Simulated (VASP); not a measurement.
Input of a VASP 6.6.1 run:

Contents of INCAR:

```
PREC = Accurate ; ENCUT = 520
EDIFF = 1E-6 ; ISMEAR = 0
SIGMA = 0.1 ; LREAL = Auto
LASPH = True ; NELM = 100
ALGO = Fast ; ISIF = 2
LWAVE = False ; LCHARG = False
GGA = PE ; ISYM = 0
NBANDS = 75
```

File KPOINTS:

```
Automatic mesh
0
Gamma
  2 2 2
  0.5 0.5 0.5
```

Contents of POSCAR:

```
Na2S
1.0
    6.9953010549     -4.0387389471      0.0000000000
    6.9953010549      4.0387389471      0.0000000000
    4.6635340366      0.0000000000      6.6359800000
Na S
12 6
Direct
    0.4166666667      0.0833333333      0.7500000000
    0.7500000000      0.4166666667      0.7500000000
    0.0833333333      0.7500000000      0.7500000000
    0.9166666667      0.2500000000      0.2500000000
    0.2500000000      0.5833333333      0.2500000000
    0.5833333333      0.9166666667      0.2500000000
    0.8333333333      0.8333333333      0.5000000000
    0.1666666667      0.1666666667      0.5000000000
    0.5000000000      0.5000000000      0.5000000000
    0.0000000000      0.0000000000      0.0000000000
    0.3333333333      0.3333333333      0.0000000000
    0.6666666667      0.6666666667      0.0000000000
    0.5833333333      0.2500000000      0.2500000000
    0.9166666667      0.5833333333      0.2500000000
    0.2500000000      0.9166666667      0.2500000000
    0.7500000000      0.0833333333      0.7500000000
    0.0833333333      0.4166666667      0.7500000000
    0.4166666667      0.7500000000      0.7500000000
```

Potentials or basis: VASP PAW PBE potentials, release 64 (Na_pv, S).

The run is started by

```console
$ cat potpaw_PBE.64/Na_pv/POTCAR potpaw_PBE.64/S/POTCAR > POTCAR
$ mpirun -np 1 vasp_std > vasp.out
```

Question: What does it give for the band gap on the k mesh?

Answer: 2.51 eV.

Question: Predict the pressure.

Answer: 0.0 GPa.

A k mesh can miss the band edges.

Run time: the PBE single point behind this (18 atoms in its input) took 6.9 min on one MPI rank of Intel Xeon 6975P-C (Granite Rapids). The host was shared, so the time is rough.
